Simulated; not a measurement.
MnV: what changed settings do

The reference input for the program (plane-wave DFT with PAW):

```yaml
crystal:
  lattice:
    - [2.9, 0.0, 0.0]
    - [0.0, 2.9, 0.0]
    - [0.0, 0.0, 2.9]
  atoms:
    - { symbol: Mn, position: [0.0, 0.0, 0.0], spin: 4.0 }
    - { symbol: V, position: [0.5, 0.5, 0.5], spin: 2.0 }
basis:
  ecutwfc: 420
kpoints:
  mp_grid: { grid: [6, 6, 6] }
hamiltonian:
  xc: pbe
scf:
  occupations: { method: gaussian, width: 0.1 }
  lower_state_search: "off"
output:
  forces: true
  stress: true
  eigenvalues: true
  populations: true
magnetization:
  spin_polarized: true
```

Command:

```bash
dft run input.yaml --threads 1 --pin off --max-ram 1331MiB --backend cpu --events-out ev --progress --plain --runs-dir out
```

The run converges in 25 SCF iterations on 20 irreducible k-points: pressure -6.48 GPa, no gap, cell moment 0.00 μB. It warns that the count of filled bands differs between k-points; that the starting moments were lost.

Settings here are deliberately varied, not converged. Each trial's input is given as a difference from the reference's; energies are extrapolated to zero smearing where there is one, and pressure is positive in compression. Charged cells sit in a uniform background, and their pressures hang on that convention.

Trial 1:

```diff
 crystal:
   atoms:
-    - { symbol: Mn, position: [0.0, 0.0, 0.0], spin: 4.0 }
-    - { symbol: V, position: [0.5, 0.5, 0.5], spin: 2.0 }
+    - { symbol: Mn, position: [0.0, 0.0, 0.0] }
+    - { symbol: V, position: [0.5, 0.5, 0.5] }
 kpoints:
-  mp_grid: { grid: [6, 6, 6] }
+  mp_grid: { grid: [2, 2, 2] }
 scf:
-  lower_state_search: "off"
+  eigensolver: { kind: davidson }
+  max_iter: 81
 output:
-  populations: true
-magnetization:
-  spin_polarized: true
```

The run converges in 10 SCF iterations on 4 irreducible k-points: energy 908 meV per atom above the reference, pressure -5.58 GPa, no gap.

Trial 2:

```diff
 crystal:
   atoms:
-    - { symbol: Mn, position: [0.0, 0.0, 0.0], spin: 4.0 }
-    - { symbol: V, position: [0.5, 0.5, 0.5], spin: 2.0 }
+    - { symbol: Mn, position: [0.0, 0.0, 0.0] }
+    - { symbol: V, position: [0.5, 0.5, 0.5] }
 kpoints:
-  mp_grid: { grid: [6, 6, 6] }
+  mp_grid: { kspacing: 1.0 }
 hamiltonian:
-  xc: pbe
+  xc: pbesol
 scf:
-  occupations: { method: gaussian, width: 0.1 }
-  lower_state_search: "off"
+  occupations: { method: fermi_dirac, width: "300 K" }
+  max_iter: 80
+  convergence: { dr2_threshold: "1e-7 eV" }
 output:
-  populations: true
-magnetization:
-  spin_polarized: true
```

The run converges in 7 SCF iterations on 4 irreducible k-points: pressure -13.02 GPa. It warns that the SCF threshold is loose for the stress.

Trial 3:

```diff
 crystal:
   atoms:
-    - { symbol: Mn, position: [0.0, 0.0, 0.0], spin: 4.0 }
-    - { symbol: V, position: [0.5, 0.5, 0.5], spin: 2.0 }
+    - { symbol: Mn, position: [0.0, 0.0, 0.0] }
+    - { symbol: V, position: [0.5, 0.5, 0.5] }
+total_charge: -2
 basis:
-  ecutwfc: 420
+  ecutwfc: 440
 scf:
-  lower_state_search: "off"
 output:
-  populations: true
-magnetization:
-  spin_polarized: true
```

The run converges in 11 SCF iterations on 20 irreducible k-points: pressure -97.82 GPa (with the neutralising background of the charged cell), no gap.

Trial 4:

```diff
 crystal:
   atoms:
-    - { symbol: Mn, position: [0.0, 0.0, 0.0], spin: 4.0 }
-    - { symbol: V, position: [0.5, 0.5, 0.5], spin: 2.0 }
+    - { symbol: Mn, position: [0.0, 0.0, 0.0] }
+    - { symbol: V, position: [0.5, 0.5, 0.5] }
 basis:
-  ecutwfc: 420
+  ecutwfc: 430
 scf:
-  occupations: { method: gaussian, width: 0.1 }
-  lower_state_search: "off"
+  occupations: { method: tetrahedron }
 output:
-  populations: true
-magnetization:
-  spin_polarized: true
```

The run converges in 7 SCF iterations on 20 irreducible k-points: energy 6.89 meV per atom above the reference, pressure -6.22 GPa, no gap. It warns that the printed bands weren't solved further after the SCF; that forces and stress under tetrahedra may miss the energy's slope.

Trial 5:

```diff
 crystal:
   atoms:
-    - { symbol: Mn, position: [0.0, 0.0, 0.0], spin: 4.0 }
-    - { symbol: V, position: [0.5, 0.5, 0.5], spin: 2.0 }
+    - { symbol: Mn, position: [0.0, 0.0, 0.0] }
+    - { symbol: V, position: [0.5, 0.5, 0.5] }
 kpoints:
-  mp_grid: { grid: [6, 6, 6] }
+  mp_grid: { grid: [5, 4, 3], shift: [0, 0, 0.5] }
 scf:
-  occupations: { method: gaussian, width: 0.1 }
-  lower_state_search: "off"
+  occupations: { method: fermi_dirac, width: "3000 K" }
+  max_iter: 20
-magnetization:
-  spin_polarized: true
```

The run converges in 6 SCF iterations on 18 irreducible k-points: energy 33.7 meV per atom above the reference (the smearing is far too wide for the extrapolation to zero width), pressure -5.30 GPa, no gap. It warns that the mesh lowers the symmetry.

Trial 6:

```diff
 crystal:
   atoms:
-    - { symbol: Mn, position: [0.0, 0.0, 0.0], spin: 4.0 }
-    - { symbol: V, position: [0.5, 0.5, 0.5], spin: 2.0 }
+    - { symbol: Mn, position: [0.0, 0.0, 0.0] }
+    - { symbol: V, position: [0.5, 0.5, 0.5] }
 basis:
-  ecutwfc: 420
+  ecutwfc: 200
+  xc_grid: -1
 hamiltonian:
+  dispersion: d4
 scf:
-  lower_state_search: "off"
+  max_iter: 84
 output:
-  populations: true
 magnetization:
+  noncollinear: true
```

The program refuses the input:

```text
Error: YAML parse error: error: line 11 column 12: basis.xc_grid: `-1` is not a whole number from 1 to 63 (the points along each axis for each point of the dense box); leave the key out and the level goes by the root key accuracy, what the run computes, its functional and its kind of files
```

Next try, with these keys changed back:

```diff
 basis:
-  xc_grid: -1
```

The program refuses the input:

```text
Error: inconsistent input (magnetization.noncollinear, magnetization.spin_polarized): are mutually exclusive — non-collinear runs carry the full vector magnetisation; drop spin_polarized
```

Next try, with these keys changed back:

```diff
-magnetization:
-  spin_polarized: true
-  noncollinear: true
```

The run converges in 7 SCF iterations on 20 irreducible k-points: pressure 11.45 GPa (unreliable at so low a cutoff), no gap. It warns that the cutoff lies under the recommended one, 420 eV for these potentials.

Trial 7 (origin moved):

```diff
 crystal:
   atoms:
-    - { symbol: Mn, position: [0.0, 0.0, 0.0], spin: 4.0 }
-    - { symbol: V, position: [0.5, 0.5, 0.5], spin: 2.0 }
+    - { symbol: Mn, position: [0.981, 0.949, 0.054] }
+    - { symbol: V, position: [1.481, 1.449, 0.554] }
 basis:
+  ecutrho_ratio: 2
 kpoints:
-  mp_grid: { grid: [6, 6, 6] }
+  mp_grid: { grid: [2, 2, 2] }
+  band_path: { path: [VBM, CBM], npoints: 5 }
 hamiltonian:
-  xc: pbe
+  xc: rpbe
+  hubbard: { sites: [{ species: Mn, l: d, u: 8.7, j: 0.91 }] }
 scf:
-  occupations: { method: gaussian, width: 0.1 }
-  lower_state_search: "off"
+  occupations: { method: gaussian, width: 0.028 }
+  n_extra_bands: 2
+  max_iter: 63
 output:
-  forces: true
-  stress: true
+  forces: false
+  stress: false
-  populations: true
-magnetization:
-  spin_polarized: true
```

The run converges in 27 SCF iterations on 4 irreducible k-points: no gap. It warns that the density cutoff lies under the recommended one; that the count of filled bands differs between k-points. Under a U the state reached may not be the lowest.

Trial 8:

```diff
 crystal:
   atoms:
-    - { symbol: Mn, position: [0.0, 0.0, 0.0], spin: 4.0 }
-    - { symbol: V, position: [0.5, 0.5, 0.5], spin: 2.0 }
+    - { symbol: Mn, position: [0.0, 0.0, 0.0] }
+    - { symbol: V, position: [0.5, 0.5, 0.5] }
+total_charge: 0.25
 kpoints:
-  mp_grid: { grid: [6, 6, 6] }
+  mp_grid: { kspacing: 0.51 }
 scf:
-  lower_state_search: "off"
+  n_extra_bands: 1
+  convergence: { dr2_threshold: "1e-6 eV" }
 output:
-  populations: true
+  dos: { projected: true }
-magnetization:
-  spin_polarized: true
```

The run converges in 8 SCF iterations on 10 irreducible k-points: pressure 5.25 GPa (with the neutralising background of the charged cell), no gap. It warns that the SCF threshold is loose for the forces; that the SCF threshold is loose for the stress.

Trial 9:

```diff
 crystal:
   atoms:
-    - { symbol: Mn, position: [0.0, 0.0, 0.0], spin: 4.0 }
-    - { symbol: V, position: [0.5, 0.5, 0.5], spin: 2.0 }
+    - { symbol: Mn, position: [0.0, 0.0, 0.0] }
+    - { symbol: V, position: [0.5, 0.5, 0.5] }
 basis:
+  ecutrho_ratio: 4
+  precision: f64
 kpoints:
-  mp_grid: { grid: [6, 6, 6] }
+  mp_grid: { grid: [2, 2, 2] }
 hamiltonian:
-  xc: pbe
+  xc: r2scan
+  pseudopotentials: { kind: nc }
 scf:
-  lower_state_search: "off"
+  mixing: { ndim: 4 }
+  max_iter: 66
 output:
-  populations: true
-magnetization:
-  spin_polarized: true
```

The run converges in 11 SCF iterations on 4 irreducible k-points: pressure -0.16 GPa (unreliable at so low a cutoff), gap on the sampled k-points 0.65 eV (the reference is a metal, so it comes from the sampling or the changed settings). It warns that the cutoff lies under the recommended one, 1306 eV for these potentials.

Trial 10:

```diff
 crystal:
   atoms:
-    - { symbol: Mn, position: [0.0, 0.0, 0.0], spin: 4.0 }
-    - { symbol: V, position: [0.5, 0.5, 0.5], spin: 2.0 }
+    - { symbol: Mn, position: [0.0, 0.0, 0.0] }
+    - { symbol: V, position: [0.5, 0.5, 0.5] }
 kpoints:
-  mp_grid: { grid: [6, 6, 6] }
+  mp_grid: { kspacing: 0.52 }
 scf:
-  lower_state_search: "off"
+  max_iter: 20
 output:
-  populations: true
-magnetization:
-  spin_polarized: true
```

The run converges in 6 SCF iterations on 10 irreducible k-points: energy 8.77 meV per atom above the reference, pressure -6.35 GPa, no gap.

Trial 11:

```diff
 crystal:
   atoms:
-    - { symbol: Mn, position: [0.0, 0.0, 0.0], spin: 4.0 }
-    - { symbol: V, position: [0.5, 0.5, 0.5], spin: 2.0 }
+    - { symbol: Mn, position: [0.0, 0.0, 0.0] }
+    - { symbol: V, position: [0.5, 0.5, 0.5] }
+total_charge: 1
 scf:
-  lower_state_search: "off"
+  max_iter: 94
 output:
-  populations: true
+md:
+  timestep: 0.5
+  n_steps: 6
+  ensemble: npt
+  temperature: 100
+  initial_velocities: maxwell_boltzmann
+  seed: 67
-magnetization:
-  spin_polarized: true
```

The program refuses the input:

```text
Error: YAML parse error: error: line 26 column 13: unknown variant `npt`, expected one of nve, nve_milne, nvt_langevin, nvt_nose_hoover, npt_langevin
```

Next try, with these keys changed back:

```diff
-md:
-  timestep: 0.5
-  n_steps: 6
-  ensemble: npt
-  temperature: 100
-  initial_velocities: maxwell_boltzmann
-  seed: 67
```

The run converges in 8 SCF iterations on 20 irreducible k-points: pressure 45.13 GPa (with the neutralising background of the charged cell), no gap.

Trial 12:

```diff
 crystal:
   atoms:
-    - { symbol: Mn, position: [0.0, 0.0, 0.0], spin: 4.0 }
-    - { symbol: V, position: [0.5, 0.5, 0.5], spin: 2.0 }
+    - { symbol: Mn, position: [0.0, 0.0, 0.0] }
+    - { symbol: V, position: [0.5, 0.5, 0.5] }
 basis:
+  ecutrho_ratio: 10
 kpoints:
-  mp_grid: { grid: [6, 6, 6] }
+  mp_grid: { grid: [4, 4, 4] }
 hamiltonian:
-  xc: pbe
+  xc: rpbe
 scf:
-  occupations: { method: gaussian, width: 0.1 }
-  lower_state_search: "off"
+  occupations: { method: tetrahedron_uncorrected }
 output:
-  populations: true
-magnetization:
-  spin_polarized: true
```

The run converges in 7 SCF iterations on 10 irreducible k-points: pressure -0.92 GPa, no gap. It warns that the printed bands weren't solved further after the SCF.

Wall-clock times with 2 atoms in the input, where recorded: PBEsol single point, 0.79 s; r2SCAN single point, 1 s; PBE+D4 single point, 1.1 s; PBE single point (8 runs), 0.76 to 4 s each; RPBE single point, 2 s; RPBE+U single point, 8.5 s. They ran on one thread (processor not recorded). Each time covers all that its run computed. The program was a development build.
